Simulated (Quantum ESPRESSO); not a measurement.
A calculation with Quantum ESPRESSO 7.5 of GdSe (native input, structure typed inline):

File pw.in:

```
&CONTROL
  calculation = 'scf'
  prefix = 'pwscf'
  outdir = './tmp'
  pseudo_dir = './pseudo'
  tprnfor = .true.
  tstress = .true.
  disk_io = 'low'
/
&SYSTEM
  ibrav = 0
  nat = 2
  ntyp = 2
  ecutwfc = 55
  ecutrho = 440
  nbnd = 22
  input_dft = 'pbesol'
  occupations = 'smearing'
  smearing = 'fd'
  degauss = 0.00367493
  nspin = 2
  starting_magnetization(1) = 0.3889
  starting_magnetization(2) = 0
/
&ELECTRONS
  conv_thr = 4d-10
  electron_maxstep = 120
  mixing_beta = 0.3
/
ATOMIC_SPECIES
Gd   157.2500 Gd.paw.z_18.atompaw.wentzcovitch.v1.2.upf
Se    78.9710 Se_pbe_v1.uspp.F.UPF
CELL_PARAMETERS angstrom
   0.0000000000    2.8855000000    2.8855000000
   2.8855000000    0.0000000000    2.8855000000
   2.8855000000    2.8855000000    0.0000000000
ATOMIC_POSITIONS crystal
Gd     0.0000000000    0.0000000000    0.0000000000
Se     0.5000000000    0.5000000000    0.5000000000
K_POINTS automatic
8 8 8 0 0 0
```

File pp_density.in:

```
&INPUTPP
  prefix = 'pwscf'
  outdir = './tmp'
  filplot = 'density.dat'
  plot_num = 0
/
&PLOT
  nfile = 1
  filepp(1) = 'density.dat'
  iflag = 3
  output_format = 6
  fileout = 'density.cube'
/
```

Contents of pp_potential.in:

```
&INPUTPP
  prefix = 'pwscf'
  outdir = './tmp'
  filplot = 'potential.dat'
  plot_num = 11
/
&PLOT
  nfile = 1
  filepp(1) = 'potential.dat'
  iflag = 3
  output_format = 6
  fileout = 'potential.cube'
/
```

pp_spin.in

```
&INPUTPP
  prefix = 'pwscf'
  outdir = './tmp'
  filplot = 'spin.dat'
  plot_num = 6
/
&PLOT
  nfile = 1
  filepp(1) = 'spin.dat'
  iflag = 3
  output_format = 6
  fileout = 'spin.cube'
/
```

Potentials or basis: SSSP 1.3 efficiency PBE.

The run is started by

```sh
$ OMP_NUM_THREADS=1 mpirun -n 2 pw.x -nk 2 -in pw.in > pw.out
$ OMP_NUM_THREADS=1 mpirun -n 1 pp.x -in pp_density.in > pp_density.out
$ OMP_NUM_THREADS=1 mpirun -n 1 pp.x -in pp_potential.in > pp_potential.out
$ OMP_NUM_THREADS=1 mpirun -n 1 pp.x -in pp_spin.in > pp_spin.out
```

Question: Write the same calculation in another form: ASE script, Cartesian positions.

Answer: As run:

The input run.py:

```python
import numpy as np
from ase.calculators.espresso import Espresso, EspressoProfile
from ase.io import read

atoms = read('GdSe.xyz')
atoms.set_initial_magnetic_moments([7.0, 0.0])

input_data = {
    'control': {'calculation': 'scf', 'prefix': 'pwscf', 'outdir': './tmp', 'tprnfor': True, 'tstress': True, 'disk_io': 'nowf'},
    'system': {'ecutwfc': 55.0, 'ecutrho': 440.0, 'nbnd': 22, 'input_dft': 'pbesol', 'occupations': 'smearing', 'smearing': 'fd', 'degauss': 0.00367493, 'nspin': 2},
    'electrons': {'conv_thr': 4e-10, 'electron_maxstep': 120, 'mixing_beta': 0.3},
}
pseudopotentials = {'Se': 'Se_pbe_v1.uspp.F.UPF', 'Gd': 'Gd.paw.z_18.atompaw.wentzcovitch.v1.2.upf'}
profile = EspressoProfile(command='mpirun -n 2 pw.x -nk 2', pseudo_dir='pseudo')
dft = Espresso(profile=profile, input_data=input_data, pseudopotentials=pseudopotentials, kpts=(8, 8, 8), koffset=(0, 0, 0))
atoms.calc = dft

print(f'energy {atoms.get_potential_energy():.8f} eV')
print('forces (eV/A)')
print(np.round(atoms.get_forces(), 6))
print('stress (eV/A^3, Voigt)')
print(np.round(atoms.get_stress(), 8))
print(f'Fermi level {dft.get_fermi_level():.4f} eV')
```

Contents of GdSe.xyz:

```xyz
2
Lattice="0.0000000000 2.8855000000 2.8855000000 2.8855000000 0.0000000000 2.8855000000 2.8855000000 2.8855000000 0.0000000000" Properties=species:S:1:pos:R:3 pbc="T T T"
Gd     0.0000000000      0.0000000000      0.0000000000
Se     2.8855000000      2.8855000000      2.8855000000
```

Potentials or basis: SSSP 1.3 efficiency PBE.

The run is started by

```sh
$ OMP_NUM_THREADS=1 python run.py
```

Both were run:

|  | native input, structure typed inline | ASE script, Cartesian positions |
| --- | --- | --- |
| Pressure | -0.6 GPa | -0.6 GPa |
| Band gap on the k mesh | none (metal or under the smearing width) | none (metal or under the smearing width) |
| Net moment | 6.77 μB per cell | 6.77 μB per cell |
| Absolute moment | 6.88 μB per cell | 6.88 μB per cell |
| Site moments | Gd +6.77; Se -0.04 μB | Gd +6.77; Se -0.04 μB |
| Valence electrons inside the program's atomic spheres | Gd 15.42; Se 4.86 | Gd 15.42; Se 4.86 |

Keys that steer only the numerical path or the files written may differ.

Caveat: the potentials were made for another functional, which shifts forces and pressure; spin-orbit coupling is left out, which moves the levels of the heavy elements; a cell with one magnetic atom can't hold antiferromagnetic order, which such compounds often take; without U or exact exchange the f levels are misplaced, which can shift volumes.

Of two timed runs behind this (PBEsol single point; inputs of 2 atoms), the shorter took 1.9 min of wall time and the longer 2.1 min, on 2 MPI ranks of Arm Neoverse V1. The hosts were shared with other jobs, which can slow a run.
